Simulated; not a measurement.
Crystal: BaTiO3.

```
Ba Ti O
1.0
     4.00600    0.00000    0.00000
     0.00000    4.00600    0.00000
     0.00000    0.00000    4.00600
Ba Ti O
1 1 3
Direct
  0.50000 0.50000 0.50000
  0.00000 0.00000 0.00000
  0.00000 0.00000 0.50000
  0.00000 0.50000 0.00000
  0.50000 0.00000 0.00000
```

Base run:

| Item | Value |
| --- | --- |
| Program | unnamed code |
| Functional | LDA |
| Potentials or basis | all-electron LAPW, scalar-relativistic |
| Cutoff | 357 eV |
| Density cutoff | 1429 eV |
| Basis error allowed | 0.002 eV/atom |
| k mesh | 7 × 7 × 7 |
| Occupations | fermi-dirac, width 0.05 eV |
| Spin | no spin polarisation |

Its results: band gap on the k mesh 1.78 eV, indirect (least direct gap 1.82 eV); pressure -9.3 GPa.

**Question.** After a change of settings the same cell gave: band gap on the k mesh 1.82 eV, indirect (least direct gap 1.86 eV); pressure -4.6 GPa. Which change was it?
A. functional from LDA to PBEsol
B. functional from LDA to r2SCAN
C. functional from LDA to PBE
D. functional from LDA to PBE; basis error allowed from 0.002 eV/atom to 0.001 eV/atom

**Answer.** A.

PBEsol binds less tightly than LDA, so the same cell stands under more pressure.

Caveats: spin-orbit coupling is left out, which moves the levels of the heavy elements.

Not every run made on this cell is shown here.

Wall times with 5 atoms in the input: PBEsol single point, 9.2 s; PBE single point, 19 s; LDA band structure, 20 s; PBE band structure, 20 s; PBEsol band structure, 20 s; r2SCAN band structure, 23 s. They ran on 4 threads of various Arm Neoverse and Intel Xeon processors. This isn't a like-for-like benchmark. The hosts were shared, and the program was a development build.
